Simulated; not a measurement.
# Two states of GdMnSi

```
Gd Mn Si
1.0
     4.03292    0.00000    0.00000
     0.00000    4.03292    0.00000
     0.00000    0.00000    7.19017
Gd Mn Si
2 2 2
Direct
  0.25000 0.25000 0.66100
  0.75000 0.75000 0.33900
  0.75000 0.25000 0.00000
  0.25000 0.75000 0.00000
  0.25000 0.25000 0.22000
  0.75000 0.75000 0.78000
```

Single point with PBE. Cutoff 420 eV, PAW datasets, 6×6×4 Γ-centred k mesh, fermi-dirac filling (width 0.1 eV).

State A: Gd1 up, Gd2 up, Mn3 up, Mn4 down (collinear spin). State B: Gd1 up, Gd2 down, Mn3 up, Mn4 down (collinear spin).

Task: Compare the two self-consistent states.

Result: State A is lower by 26.0 meV an atom at zero smearing; in free energy at this smearing B lies +20.0 meV an atom from A.

| state | free energy (meV/atom) | largest moment in a small sphere (μB) | net moment (μB/cell) | gap on mesh (eV) | pressure (GPa) | largest force (eV/Å) |
| --- | --- | --- | --- | --- | --- | --- |
| A | 0.0 | 7.12 | 15.15 | metal | -2.2 | 0.60 |
| B | 20.0 | 7.00 | 0.00 | metal | -2.2 | 0.55 |

Origin: a database entry at a rescaled volume. Caveats: f shells without a U or exact exchange are poorly placed.

Of two timed runs behind this (inputs of 6 atoms), the shorter needed 3.9 min of wall time and the longer 4.6 min, on one thread (processor not recorded). The program was a development build.
